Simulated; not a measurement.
This script for a calculation of the elastic constants of TaN, space group Fm-3m with the program's Python interface holds a mistake.

`elastic_tan.py`
```python
"""Elastic constants of TaN."""

from dataclasses import replace

import dft as az
import numpy as np

OCCUPATIONS = "fermi_dirac"
WIDTH_EV = 0.1
KMESH = (17, 17, 17)

structure = (
    az.Lattice.fcc(4.358)
    .space_group(225)
    .atom("Ta", [0.5, 0.0, 0.0])
    .atom("N", [0.0, 0.0, 0.0])
    .primitive()
)

calculation = structure.calculation()
calculation = calculation.occupations(OCCUPATIONS, width=WIDTH_EV)
calculation = calculation.functional(az.Functional.PBE)
calculation = calculation.basis(31 * az.Ry)
calculation = calculation.pseudopotentials("gth")
calculation = calculation.kpoints(*KMESH)
# relax, then strain
rest = calculation.relax(cell=True, max_steps=30).run(threads=1, pin="off").lattice
relaxed = az.Crystal(lattice=az.Lattice.of(rest.cell_ang))
for site in rest.sites:
    relaxed = relaxed.atom(site.symbol, site.position_frac)
calculation = replace(calculation, crystal=relaxed)
print("relaxed volume {:.3f} A^3".format(abs(np.linalg.det(rest.cell_ang))))
res = calculation.elastic(az.ElasticMode.CLAMPED_ION).run(threads=1, pin="off")
elastic = res.elastic

C = np.asarray(elastic.c_gpa)
for i in range(6):
    for j in range(i, 6):
        if abs(C[i, j]) > 0.05:
            print(f"C{i + 1}{j + 1} = {C[i, j]:.1f} GPa")
print("smallest eigenvalue of C:", round(elastic.stability.min_eigenvalue_gpa, 1), "GPa; tensor positive definite:", elastic.stability.min_eigenvalue_gpa > 0)
# averaged moduli need a positive definite tensor
if elastic.stability.min_eigenvalue_gpa > 0:
    for name, value in elastic.moduli.to_plain().items():
        print(f"{name:14s} {value:9.3f}")
```

```console
$ python elastic_tan.py
Traceback (most recent call last):
  File "elastic_tan.py", line 24, in <module>
    calculation = calculation.pseudopotentials("gth")
  ...
dft.errors.InputError: .pseudopotentials('gth'): not one of nc, nc_fr, paw, paw_fr, all_electron  [hamiltonian.pseudopotentials.kind]
$ echo $?
1
```
(Library frames cut from the traceback.)

Find the fault and give the corrected script.

The fault: that kind of potential isn't served. The correction:

```diff
--- before
+++ after
@@ -23,3 +23,2 @@
 calculation = calculation.basis(31 * az.Ry)
-calculation = calculation.pseudopotentials("gth")
 calculation = calculation.kpoints(*KMESH)
```

With that change:

Running `python elastic_tan.py` prints:
```text
relaxed volume 21.550 A^3
C11 = 722.6 GPa
C12 = 132.1 GPa
C13 = 132.1 GPa
C22 = 722.6 GPa
C23 = 132.1 GPa
C33 = 722.6 GPa
C44 = 66.7 GPa
C55 = 66.7 GPa
C66 = 66.7 GPa
smallest eigenvalue of C: 66.7 GPa; tensor positive definite: True
k_voigt_gpa      328.952
k_reuss_gpa      328.952
k_hill_gpa       328.952
g_voigt_gpa      158.112
g_reuss_gpa       96.619
g_hill_gpa       127.366
youngs_gpa       338.420
poisson            0.329
```

Notes:
- No spin polarisation was allowed.
- A positive definite tensor excludes instabilities under uniform strain alone; phonons elsewhere in the zone can still be imaginary.
- Spin-orbit coupling, which matters for elements this heavy, is left out.
- The starting cell is as deposited in a crystallographic database; the results hold for this polymorph, which needn't be the stable one.
- Shear constants of a metal converge slowly with the k-point mesh and can be wrong in sign on a coarse one; the constants belong to the cell that was strained.
- Wall time of the script: 110 s on 1 thread of Arm Neoverse V1, on a shared host, peak memory 0.62 GiB.

(A comment or docstring line of the script was reworded after the run, the code is as it ran.)
